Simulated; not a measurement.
# MgF2: stress in a strained cell

MgF2 is deformed so: equal xx and yy strain of +2 %. What stress and forces result, by LAPW, PAW and all-electron datasets made for the crystal?

Computed with an electronic-structure code (DFT PBE, scalar-relativistic, unless a step's input says otherwise).

**1. The structure to begin with**

It takes space group P4_2/mnm (No. 136, tetragonal). Conventional cell: a = 4.621 Å, b = 4.621 Å, c = 3.016 Å, α = 90.00°, β = 90.00°, γ = 90.00°. Mg (site symmetry mmm) has 6 F at 1.98 Å as nearest neighbours. F (site symmetry m2m) has 3 Mg at 1.98 Å as nearest neighbours.

As a file:

```cif
data_structure
_symmetry_space_group_name_H-M 'P4_2/mnm'
_symmetry_Int_Tables_number 136
_cell_length_a 4.6213
_cell_length_b 4.6213
_cell_length_c 3.0159
_cell_angle_alpha 90.000
_cell_angle_beta 90.000
_cell_angle_gamma 90.000
_cell_volume 64.41
loop_
_atom_site_label
_atom_site_type_symbol
_atom_site_symmetry_multiplicity
_atom_site_Wyckoff_symbol
_atom_site_fract_x
_atom_site_fract_y
_atom_site_fract_z
_atom_site_occupancy
Mg1 Mg 2 a 0.00000 0.00000 0.00000 1
F1 F 4 f 0.30280 0.30280 0.00000 1
```

The file gives the conventional cell by its symmetry; the runs use the cell typed in the input.

Atoms are numbered in the order of the input: Mg1, Mg2, F3, F4, F5, F6.

**2. The deformed structure**

Space group P4_2/mnm before, P4_2/mnm after.

**3. All-electron LAPW**

input.yaml reads:

```yaml
crystal:
  lattice:
    - [4.713726, 0.0, 0.0]
    - [0.0, 4.713726, 0.0]
    - [0.0, 0.0, 3.0159]
  atoms:
    - { symbol: Mg, position: [0.0, 0.0, 0.0] }
    - { symbol: Mg, position: [0.5, 0.5, 0.5] }
    - { symbol: F, position: [0.3028, 0.3028, 0.0] }
    - { symbol: F, position: [0.1972, 0.8028, 0.5] }
    - { symbol: F, position: [0.6972, 0.6972, 0.0] }
    - { symbol: F, position: [0.8028, 0.1972, 0.5] }
kpoints:
  mp_grid: { grid: [5, 5, 7] }
  band_path:
    path:
      - [0.0, 0.0, 0.0]
      - [0.0, 0.5, 0.0]
      - [0.5, 0.5, 0.0]
      - [0.0, 0.0, 0.0]
      - [0.0, 0.0, 0.5]
      - [0.0, 0.5, 0.5]
      - [0.5, 0.5, 0.5]
      - [0.0, 0.0, 0.5]
      - [0.0, 0.5, 0.0]
    npoints: 5
scf:
  occupations: { method: fermi_dirac, width: 0.02 }
hamiltonian:
  xc: pbe
  pseudopotentials: { kind: all_electron, lapw: { basis_error: 0.001 } }
output:
  forces: true
  stress: true
  eigenvalues: true
```

Launch:

```bash
> dft run input.yaml --threads 2 --pin off --max-ram 6144MiB --backend cpu --events-out ev --progress --plain --runs-dir out
```

Output, shortened:

```text
LAPW: plane waves up to 9.728 Å⁻¹, error target 1.0e-3 eV per atom; small_component_spin mean_spin; F in spheres of 0.988 Å, 7 of its electrons in bands, Dirac shells []; Mg in spheres of 1.013 Å, 10 of its electrons in bands, Dirac shells []
[...]
Pseudopotentials: kind: all_electron
Pseudopotential: Mg, LAPW, valence charge 10, Koelling and Harmon's equation, gaussian nucleus
Pseudopotential: F, LAPW, valence charge 7, Koelling and Harmon's equation, gaussian nucleus
Functional definition: PBE
[...]
Crystal: 6 atoms, lattice volume = 67.011 Å³
Basis set: ecut = 360.5788805073211 eV, 1057 PW (Γ), exchange–correlation at level 2
Bands: 30, of which v1, the nominal top of the filled ones, is band 24 counted from 1 (23 counted from 0)
Symmetry: 16 space group operations
Space group: P42/mnm (ITA 136), of the structure as read, at distance tolerance 4.1e-5 Å
k-points: 24 of 175
[...]
SCF iter   1: F=—  HF=-21790.451874 eV  |F-HF|=—  |Δ(HF+E_count)|=         —  Δρ=6.98e-2  dr2=3.19e0  ethr=6.65e-3  ⟨swp⟩=2.0  Hψ=4653  notcnv=0
[...]
the basis was enlarged: its passes take 783.8 KiB over the memory plan, 2 of 2 planned eigensolver slots
[...]
SCF iter   8: F=-21787.927272 eV  HF=-21787.927272 eV  |F-HF|=2.32e-9  |Δ(HF+E_count)|=   1.17e-6  Δρ=2.28e-6  dr2=4.41e-9  ethr=1.24e-9  ⟨swp⟩=3.0  Hψ=2331  notcnv=0
[...]
NSCF: frozen V_eff on 41 k-points
SCF converged after 8 iterations
Free energy (F): -21787.927272 eV
[...]
E sigma→0 (E₀):  -21787.927272 eV
Fermi energy:    5.499814 eV
[...]
--- Forces (eV/Å), atoms counted from 1 ---
  atom   1  Mg     0.00000000    -0.00000000     0.00000000
  atom   2  Mg    -0.00000000     0.00000000     0.00000000
  atom   3  F     -0.01079165    -0.01079165     0.00000000
  atom   4  F      0.01079165    -0.01079165     0.00000000
  atom   5  F      0.01079165     0.01079165     0.00000000
  atom   6  F     -0.01079165     0.01079165     0.00000000
[...]
--- Stress (GPa, compression-positive) ---
        0.853742       0.000000       0.000000
        0.000000       0.853742       0.000000
        0.000000       0.000000       4.621936
  P = ⅓ Tr σ = 2.1098 GPa (21.098 kbar)
--- Band table (eV; the first three rows and the last of 24) ---
[...]
```

Wall time 19 s (2 threads of Arm Neoverse V1, shared host); peak memory 0.41 GiB.

In short: pressure 2.11 GPa; gap 6.98 eV, direct at Γ; largest force 0.015 eV/Å.

**4. Frozen-core PAW**

input.yaml reads:

```yaml
crystal:
  lattice:
    - [4.713726, 0.0, 0.0]
    - [0.0, 4.713726, 0.0]
    - [0.0, 0.0, 3.0159]
  atoms:
    - { symbol: Mg, position: [0.0, 0.0, 0.0] }
    - { symbol: Mg, position: [0.5, 0.5, 0.5] }
    - { symbol: F, position: [0.3028, 0.3028, 0.0] }
    - { symbol: F, position: [0.1972, 0.8028, 0.5] }
    - { symbol: F, position: [0.6972, 0.6972, 0.0] }
    - { symbol: F, position: [0.8028, 0.1972, 0.5] }
kpoints:
  mp_grid: { grid: [5, 5, 7] }
scf:
  occupations: { method: fermi_dirac, width: 0.02 }
hamiltonian:
  xc: pbe
  pseudopotentials: { kind: paw }
output:
  forces: true
  stress: true
  eigenvalues: true
  efg: { contact_densities: true }
```

Launch:

```bash
> dft run input.yaml --threads 2 --pin off --max-ram 6144MiB --backend cpu --events-out ev --progress --plain --runs-dir out
```

Output:

```text
Engine: dft
Pseudopotentials: kind: paw
Pseudopotential: Mg, paw, valence charge 10, recommended cutoff 420 eV (normal)
Pseudopotential: F, paw, valence charge 7, recommended cutoff 420 eV (normal)
[... 1 set-up line as earlier in the session ...]
  parameter kappa = 0.804
  parameter beta = 0.06672455060314922
  exchange = pbe_x(kappa = kappa, mu = beta*pi^2/3)
  correlation = pbe_c(beta = beta)
Crystal: 6 atoms, lattice volume = 67.011 Å³
Basis set: ecut = 420 eV, 1299 PW (Γ), exchange–correlation on 64×64×48 points (8 copies of the dense FFT grid, shifted against one another)
Bands: 30, of which v1, the nominal top of the filled ones, is band 24 counted from 1 (23 counted from 0)
[... 2 set-up lines as earlier in the session ...]
k-points: 24 of 175
Non-local potential: Mg, projectors of the file, l = 0: 3, l = 1: 2, l = 2: 1
Non-local potential: F, projectors of the file, l = 0: 2, l = 1: 2, l = 2: 1
PAW form: soft (Blöchl's): semilocal exchange-correlation on the pseudo side does not see the compensation charge
PAW one-centre angular grid: Mg, 110 points (default); XC on 64 Gauss nodes
PAW one-centre angular grid: F, 110 points (default); XC on 64 Gauss nodes
Initial density: superposition of atomic densities (neutral atoms: chi_scale 0, normalization atom), corrected by the library's trained network
Initial wavefunctions: pseudopotential atomic-orbital guess
Functional: x = pbe(κ = 0.804, μ = 0.2195149727645171), c = pbe(β = 0.06672455060314922)
SCF iter   1: F=—  HF=-7091.087690 eV  |F-HF|=—  |Δ(HF+E_count)|=         —  Δρ=7.23e-4  dr2=2.46e-4  ethr=1.77e-3  ⟨swp⟩=6.0  Hψ=3310  notcnv=0
preconditioner: auto → Resta (q_TF=auto, 2.581 Å⁻¹)  ε∞=2.7  [insulator: Δε(μ)=6.985 eV  Ē_g=19.529 eV  σ=0.020 eV  W_gap=1.00  n_scr=18 (ndim 8)  ℏωp=25.7 eV  f_vac=0.099  D(μ)=0.00/eV (n_scr^D=0)  ε∞_Penn≈2.7]
SCF iter   2: F=—  HF=-7091.087709 eV  |F-HF|=—  |Δ(HF+E_count)|=   1.85e-5  Δρ=3.97e-4  dr2=9.72e-5  ethr=5.12e-7  ⟨swp⟩=2.5  Hψ=1527  notcnv=0  defer=15
SCF iter   3: F=—  HF=-7091.087856 eV  |F-HF|=—  |Δ(HF+E_count)|=   1.47e-4  Δρ=1.60e-4  dr2=1.52e-5  ethr=2.02e-7  ⟨swp⟩=2.0  Hψ=1238  notcnv=0
automatic band count: iteration 3 solves 29 bands in place of 30: the levels show a gap, and the empty bands left out lie too high to hold charge; the band table lists the bands solved (type scf.n_extra_bands for more)
SCF iter   4: F=—  HF=-7091.087854 eV  |F-HF|=—  |Δ(HF+E_count)|=   1.96e-6  Δρ=5.14e-5  dr2=1.09e-6  ethr=3.16e-8  ⟨swp⟩=2.0  Hψ=1209  notcnv=0
SCF iter   5: F=—  HF=-7091.087855 eV  |F-HF|=—  |Δ(HF+E_count)|=   8.01e-7  Δρ=3.05e-5  dr2=3.48e-7  ethr=2.27e-9  ⟨swp⟩=2.0  Hψ=1247  notcnv=0
SCF iter   6: F=-7091.087855 eV  HF=-7091.087855 eV  |F-HF|=1.94e-9  |Δ(HF+E_count)|=   3.07e-7  Δρ=6.39e-6  dr2=1.20e-8  ethr=2.08e-10  ⟨swp⟩=4.9  Hψ=2922  notcnv=0
SCF 1 converged in 6 iterations: F = -7091.087855 eV  dr2 = 1.20e-8
SCF converged after 6 iterations
Free energy (F): -7091.087855 eV
Harris-Foulkes:  -7091.087855 eV  (|F-HF|=1.94e-9)
Internal energy: -7091.087855 eV  (E = F + TS)
E sigma→0 (E₀):  -7091.087855 eV
Fermi energy:    5.669559 eV
--- Per-component energies (eV) ---
  E_band       = -831.497402
  E_kinetic    = 986.299877
  E_local      = -5369.491647  (includes V_loc(G=0)·N_el)
  E_nonlocal   = 483.755562
  E_hartree    = 1938.571062
  E_xc         = -380.566041
  E_vxc        = -488.285467  (∫ρ·V_xc dr)
  E_paw        = -1387.877544  (= ΣΔE_a)
  E_vpaw       = -320.932104  (= ΣTr[D̂ρ^β])
  E_aug_tail   = 0.008348  (compensation charges beyond the density's cutoff)
  E_ewald      = -3361.787472
  E_smearing   = -0.000000  (= −TS)
  E_closure    = -0.000000  (closes the sum)
  Σ components = -7091.087855   (vs F -7091.087855, Δ=0.00e0)
--- Forces (eV/Å), atoms counted from 1 ---
  atom   1  Mg     0.00000000    -0.00000000     0.00000000
  atom   2  Mg     0.00000000     0.00000000     0.00000000
  atom   3  F     -0.00896948    -0.00896948     0.00000000
  atom   4  F      0.00896948    -0.00896948     0.00000000
  atom   5  F      0.00896948     0.00896948     0.00000000
  atom   6  F     -0.00896948     0.00896948     0.00000000
  max |Σ_I F_I| component: 1.73e-18 eV/Å
--- Stress (GPa, compression-positive) ---
        0.814287       0.000000       0.000000
        0.000000       0.814287       0.000000
        0.000000       0.000000       4.587811
  P = ⅓ Tr σ = 2.0721 GPa (20.721 kbar)
--- PAW observables at the nuclei: V_zz in 10²¹ V/m², potentials from the cell's mean, atoms counted from 1 ---
  atom   1  Mg V_zz =    -0.502415   η = 0.3917   by run symmetry: allowed
            electrostatic potential = -1100.142892 V   contact ρ = 7795.359596 e/Å³
  atom   2  Mg V_zz =    -0.502415   η = 0.3917   by run symmetry: allowed
            electrostatic potential = -1100.142892 V   contact ρ = 7795.359596 e/Å³
  atom   3  F  V_zz =    -5.120596   η = 0.4822   by run symmetry: allowed
            electrostatic potential = -735.919730 V   contact ρ = 3125.561504 e/Å³
  atom   4  F  V_zz =    -5.120596   η = 0.4822   by run symmetry: allowed
            electrostatic potential = -735.919730 V   contact ρ = 3125.561504 e/Å³
  atom   5  F  V_zz =    -5.120596   η = 0.4822   by run symmetry: allowed
            electrostatic potential = -735.919730 V   contact ρ = 3125.561504 e/Å³
  atom   6  F  V_zz =    -5.120596   η = 0.4822   by run symmetry: allowed
            electrostatic potential = -735.919730 V   contact ρ = 3125.561504 e/Å³
--- Band table (eV; the first three rows and the last of 24) ---
  k-point 0: bands = ["-68.7613", "-68.7606", "-35.5330", "-35.5330", "-35.5142", "-35.5142", "-35.5109", "-35.5081", "-18.4770", "-17.7216", "-17.7216", "-17.6502", "-1.8283", "-0.2322", "0.0809", "0.0809", "0.3565", "0.4533", "1.0372", "1.0372", "1.4894", "1.8306", "1.8306", "2.1725", "9.1654", "14.3548", "14.3548", "16.0398", "16.3984"]
  k-point 1: bands = ["-68.7608", "-68.7602", "-35.5307", "-35.5307", "-35.5198", "-35.5173", "-35.5139", "-35.5139", "-18.4025", "-17.7082", "-17.7082", "-17.6530", "-1.6963", "-0.0951", "0.1470", "0.1470", "0.2406", "0.2908", "0.8435", "0.8435", "1.1067", "1.7687", "1.7687", "2.0838", "9.7706", "14.8131", "14.8131", "16.2923", "16.4467"]
  k-point 2: bands = ["-68.7596", "-68.7592", "-35.5395", "-35.5379", "-35.5251", "-35.5251", "-35.5136", "-35.5136", "-18.2094", "-17.6835", "-17.6778", "-17.6778", "-1.3467", "-0.1666", "0.0282", "0.2195", "0.2195", "0.2847", "0.3896", "0.5496", "0.5496", "1.5963", "1.5963", "1.8124", "11.2300", "15.8985", "15.8985", "16.1842", "16.6371"]
  k-point 23: bands = ["-68.7585", "-68.7585", "-35.5552", "-35.5549", "-35.5199", "-35.5196", "-35.5142", "-35.5141", "-17.8527", "-17.8300", "-17.6905", "-17.6858", "-1.3873", "-1.3355", "-0.6465", "-0.6422", "0.3815", "0.6721", "0.7383", "0.9581", "1.4868", "1.5422", "1.6308", "1.6703", "14.4630", "15.1333", "15.3595", "15.6683", "16.8992"]
```

Run time: 1.8 s. Hardware: 2 threads of Arm Neoverse V1, shared host; peak memory 0.34 GiB.

This run gives: pressure 2.07 GPa; gap on the k mesh 6.99 eV (an odd mesh misses the zone boundary); largest force 0.013 eV/Å; Vzz Mg1 -0.50 (η = 0.39), F3 -5.12 (η = 0.48) (10²¹ V/m²).

(Continued in part 2 of 2.)
